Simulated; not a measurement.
Crystal: WS2 (Tungstenite).

```
W S
1.0
     3.18000    0.00000    0.00000
    -1.59000    2.75396    0.00000
     0.00000    0.00000   12.50000
W S
2 4
Direct
  0.66667 0.33333 0.75000
  0.33333 0.66667 0.25000
  0.66667 0.33333 0.37500
  0.33333 0.66667 0.87500
  0.66667 0.33333 0.12500
  0.33333 0.66667 0.62500
```

| Property | Result |
| --- | --- |
| Program | unnamed code |
| Task | relaxation of cell and atoms |
| Functional | PBE |
| Potentials or basis | built-in PAW |
| Cutoff | 420 eV (not typed: the program's choice for these potentials) |
| k mesh | 10 × 10 × 3 |
| Occupations | fermi-dirac, width 0.05 eV |
| Spin | no spin polarisation |

At the start: volume 18.24 Å³/atom.

How do energy, volume and symmetry change on relaxing?

It ends after 14 steps and the volume is 21.79 Å³/atom (+19.4 %); space group P6_3/mmc (No. 194, to 0.05 Å).

The path:
| step | energy change (eV) | largest force (eV/Å) | volume (Å³) |
| --- | --- | --- | --- |
| 1 | 0.0000 | 0.1291 | 109.47 |
| 2 | -0.0488 | 0.1077 | 116.63 |
| 3 | -0.0680 | 0.0337 | 118.92 |
| 4 | -0.0727 | 0.0212 | 121.30 |
| 5 | -0.0743 | 0.0176 | 123.38 |
| 6 | -0.0743 | 0.0175 | 124.49 |
| 7 | -0.0744 | 0.0007 | 124.42 |
| 8 | -0.0802 | 0.0014 | 124.42 |
| 9 | -0.0813 | 0.0071 | 126.37 |
| 10 | -0.0818 | 0.0237 | 129.08 |
| 11 | -0.0818 | 0.0010 | 129.58 |
| 12 | -0.0817 | 0.0025 | 130.56 |
| 13 | -0.0817 | 0.0003 | 130.73 |
| 14 | -0.0828 | 0.0000 | 130.73 |

Final structure:
```
W S
1.0
     3.18774    0.00000    0.00000
    -1.59387    2.76067    0.00000
     0.00000    0.00000   14.85516
W S
2 4
Direct
  0.66667 0.33333 0.75000
  0.33333 0.66667 0.25000
  0.66667 0.33333 0.35576
  0.33333 0.66667 0.85576
  0.66667 0.33333 0.14424
  0.33333 0.66667 0.64424
```

Caveat: the volume moved by over 15 %; the plane-wave basis is chosen anew once the cell has moved, so the energies of steps on either side of that aren't comparable; this functional lacks dispersion, which binds the layers, so the pressure and a relaxed spacing across them are unreliable, and here the layers came unbound.

The PBE cell relaxation behind this (6 atoms in its input) took 60 s on 2 threads of Arm Neoverse V1, with a peak memory of 0.45 GiB. Command: `dft run input.yaml --threads 2 --pin off --max-ram 5632MiB --backend cpu --events-out ev --progress --plain --runs-dir out`. The host was shared with other jobs. The program was a development build.
